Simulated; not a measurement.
Runs of the program on NiSe (Sederholmite). The structure is hexagonal, space group P6_3/mmc (No. 194). The conventional cell has a = 3.661 Å, b = 3.661 Å, c = 5.356 Å, α = 90.00°, β = 90.00°, γ = 120.00°. Se (site symmetry -6m2) is surrounded by 6 Ni at 2.50 Å. Ni (site symmetry -3m) is surrounded by 6 Se at 2.50 Å and 2 Ni at 2.68 Å.

```tsv
task	level	spin	cell	k mesh	points for each segment of the path	mesh quality	gap on the mesh (eV)	pressure (GPa)	moment (μB)
band structure	HSEsol	collinear, ferromagnetic start	as given	4 × 4 × 3	4	coarse	none	5.8	3.63
band structure	LDA	non-collinear, ferromagnetic start, SOC	as given	6 × 6 × 4	14	not flagged	none	-9.9	0.00
band structure	HSE03	collinear, ferromagnetic start	as given	4 × 4 × 3	4	coarse	none	(b)	3.68
band structure	PBEsol	collinear, ferromagnetic start	as given	8 × 8 × 5	14	not flagged	none	(a)	0.00
relaxation of cell and atoms	LDA	collinear, ferromagnetic start	relaxed	8 × 8 × 5	-	not flagged	none	0.0	0.00
```

Alike in all rows: potentials or basis built-in PAW; cutoff (eV) 420; smearing fermi-dirac 0.05 eV.

Problem. Estimate the missing entries.

Solution. (a) -6.3; (b) 10.9.

Caveats: some runs use coarse meshes; the PAW data sets come from PBE, with cores solved anew for the run's functional, which leaves a small shift of forces and pressure; the thresholds are loose for stress (some runs); the starting moments weren't kept (some runs); the magnetic or orbital state may not be the lowest (some runs); the plane-wave basis is chosen anew once the cell has moved, so the energies of steps on either side of that aren't comparable (some runs).

A k mesh can miss the band edges, and rows without SOC leave out spin-orbit coupling on Se.

A gap of «none» marks a metal or a gap under the smearing width.

Wall times with 4 atoms in the input: PBEsol band structure, 13 s; LDA cell relaxation, 22 s; LDA band structure with spin-orbit coupling, 72 s; HSE03 band structure, 5.2 min; HSEsol band structure, 5.8 min. They ran on 2 threads of AMD EPYC 9R14 (Zen 4) or Intel Xeon Platinum 8488C (Sapphire Rapids). Launch command: `dft run input.yaml --threads 2 --pin off --max-ram 5632MiB --backend cpu --events-out ev --progress --plain --runs-dir out`. Each time covers all that its run computed. The hosts were shared, and the program was a development build.
